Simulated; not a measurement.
Theory: DFT PBE, scalar-relativistic, plane waves, PAW. Settings: cutoff 420 eV, Γ-centred meshes spaced at most about 0.3 Å⁻¹ (2π included), Gaussian smearing. No spin polarisation.

These are static total energies at zero pressure.

Question: Order these relaxed structures of ZnCd₃S₄ by energy, lowest first, with the energy over the lowest of them.
A.

```xyz
8
Lattice="4.0987 0.0000 0.0000 -2.0494 3.5496 0.0000 0.0000 0.0000 13.4891" Properties=species:S:1:pos:R:3 pbc="T T T"
Zn    0.0000    2.3664    3.3734
Cd    0.0000    0.0000    0.1280
Cd    0.0000    0.0000    6.6456
Cd    2.0494    1.1832   10.1311
S     0.0000    0.0000    2.6923
S     0.0000    0.0000    9.2000
S     0.0000    2.3664    5.7276
S     2.0494    1.1832   12.6859
```

B.

```xyz
8
Lattice="4.0870 0.0000 0.0000 0.0000 4.0870 0.0000 0.0000 0.0000 11.7078" Properties=species:S:1:pos:R:3 pbc="T T T"
Zn    0.0000    0.0000    0.0000
Cd    2.0435    2.0435    2.7894
Cd    0.0000    0.0000    5.8539
Cd    2.0435    2.0435    8.9184
S     2.0435    0.0000    4.3216
S     0.0000    2.0435    7.3862
S     2.0435    0.0000   10.4557
S     0.0000    2.0435    1.2521
```

Answer: B (0 meV/atom), A (10 meV/atom). Forms: B P-4m2; A P3m1. Counting S atoms around Cd and Zn (those within 1.25 times the shortest such distance or 1.15 times the sum of covalent radii): B has Zn 4, Cd 4; A has Zn 4, Cd 4. Both come from invented guesses. Shaken at random and relaxed again, B came back.

Cells without such a test can be saddle points. Some candidate types were left out of the draw beforehand, so a known form may be missing.
